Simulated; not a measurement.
**In2O3 with Mn replacing In: gradients before and after relaxing the atoms**

Start: a supercell of In2O3 (corundum type, R-3c) built from an entry of the Crystallography Open Database (COD), with all atoms left at the host's positions.

Space group R3:H (No. 146); a = 10.9740, c = 14.5100 Å, γ = 120.00°.

| site | Wyckoff | site symmetry | x | y | z |
| --- | --- | --- | --- | --- | --- |
| Mn | 3a | 3. | 0.0000 | 0.0000 | 0.3573 |
| In2 | 9b | 1 | 0.1667 | 0.8333 | 0.6906 |
| In5 | 3a | 3. | 0.0000 | 0.0000 | 0.1427 |
| In6 | 9b | 1 | 0.1667 | 0.8333 | 0.4760 |
| In9 | 3a | 3. | 0.0000 | 0.0000 | 0.6427 |
| In10 | 9b | 1 | 0.8333 | 0.1667 | 0.3094 |
| In13 | 3a | 3. | 0.0000 | 0.0000 | 0.8573 |
| In14 | 9b | 1 | 0.8333 | 0.1667 | 0.5240 |
| O17 | 9b | 1 | 0.8157 | 0.9823 | 0.5833 |
| O18 | 9b | 1 | 0.3157 | 0.4823 | 0.5833 |
| O19 | 9b | 1 | 0.1490 | 0.1490 | 0.2500 |
| O20 | 9b | 1 | 0.3157 | 0.9823 | 0.5833 |
| O29 | 9b | 1 | 0.1843 | 0.0177 | 0.4167 |
| O30 | 9b | 1 | 0.6843 | 0.5177 | 0.4167 |
| O31 | 9b | 1 | 0.8510 | 0.8510 | 0.7500 |
| O32 | 9b | 1 | 0.6843 | 0.0177 | 0.4167 |

One atom of each set is listed; the run and its k-mesh use a cell of 40 atoms with edges of 7.97, 7.97, 7.97 Å.

Level of theory: DFT, PBE, plane waves and PAW, scalar-relativistic, collinear spin, 420 eV cutoff, Γ-centred 3×3×3 k-points, Fermi–Dirac smearing 0.01 eV, cell charge -1. Start moments as typed (μB): 5 on each Mn, none on the rest.

The largest force at the start is 0.75 eV/Å. Relaxing the ions at fixed cell moves them by 0.061 Å at most (atom 5, In) and 0.031 Å rms.

```tsv
site	moved (Å)	first shell before	first shell after	V_zz before (10²¹ V/m²)	η before
Mn	0.026	6 O at 2.12–2.26 Å	6 O at 2.07–2.26 Å	1.61	0.00
In2	0.019	6 O at 2.12–2.26 Å	6 O at 2.11–2.25 Å	4.91	0.13
In5	0.061	6 O at 2.12–2.26 Å	6 O at 2.14–2.22 Å	4.42	0.00
In6	0.038	6 O at 2.12–2.26 Å	6 O at 2.11–2.28 Å	5.20	0.31
In10	0.052	6 O at 2.12–2.26 Å	6 O at 2.10–2.28 Å	4.69	0.17
In13	0.019	6 O at 2.12–2.26 Å	6 O at 2.12–2.27 Å	4.87	0.00
O19	0.050	3 In at 2.12–2.26 Å, 1 Mn at 2.26 Å	3 In at 2.10–2.22 Å, 1 Mn at 2.26 Å	-5.13	0.58
O29	0.048	3 In at 2.12–2.26 Å, 1 Mn at 2.12 Å	1 Mn at 2.07 Å, 3 In at 2.11–2.24 Å	-3.80	0.95
O30	0.020	4 In at 2.12–2.26 Å	4 In at 2.11–2.28 Å	-4.43	0.57
O32	0.005	4 In at 2.12–2.26 Å	4 In at 2.12–2.26 Å	-4.80	0.54
```

Problem. How do the gradients change?

Solution. 

```tsv
site	V_zz after	η after	change of V_zz
Mn	1.95	0.00	+0.34
In2	4.66	0.31	-0.25
In5	2.36	0.00	-2.06
In6	5.64	0.28	+0.44
In10	4.51	0.56	-0.18
In13	5.60	0.00	+0.73
O19	-4.95	0.58	+0.18
O29	-3.63	0.97	+0.17
O30	-4.58	0.51	-0.15
O32	-4.46	0.62	+0.34
```

The largest change of V_zz is on In5, from 4.42 to 2.36. In per cent, |V_zz| changes by -47 to +15 on In, -7 to +3 on O (all sites that start above 2). Where |V_zz| stays above 0.1, η moves most on In10, from 0.17 to 0.56. The table leaves out 6 of the 16 sites, with |V_zz| up to 5.16; their tensors move by 0.71 at most along any direction. The statements above cover all sites. The host's own positions weren't relaxed first, so part of the change far from the defect can be the host's relaxation.

The defect repeats with the cell of 40 atoms, so it feels its images: sites between two images don't show the values beside a lone defect, and zeros or small values of η there can come from the images' arrangement. In and O carry a gradient in the pure host already, so the values there aren't the defect's effect alone. A uniform background compensates the cell's charge. The defect cell has no gap above 0.1 eV on its mesh, so the values can hang on the smearing and the k-mesh. Without spin–orbit coupling (the program notes it for In) the gradients can shift by some per cent, and by up to a factor of two, as the program warns. The cell keeps the host's lattice, where the PBE pressure is 7 GPa (in a charged cell this depends on the convention for the mean potential).
Before: The neighbours have not yet relaxed around the defect (largest force 0.75 eV/Å), so a real crystal will differ.
After: The relaxation keeps the site symmetry 3 of the start, so the impurity can move only along its axis; a distortion that would localise the partly filled state isn't explored.

Time and hardware: of two timed runs behind this (inputs of 40 atoms), the shorter needed 2.5 min of wall time and the longer 7.8 min, on 4 threads of Arm Neoverse V1. Launch command: `dft run input.yaml --threads 4 --pin off --max-ram 8192MiB --backend cpu --events-out ev --progress --plain --runs-dir out`. The machines were shared, and the program was a development build.
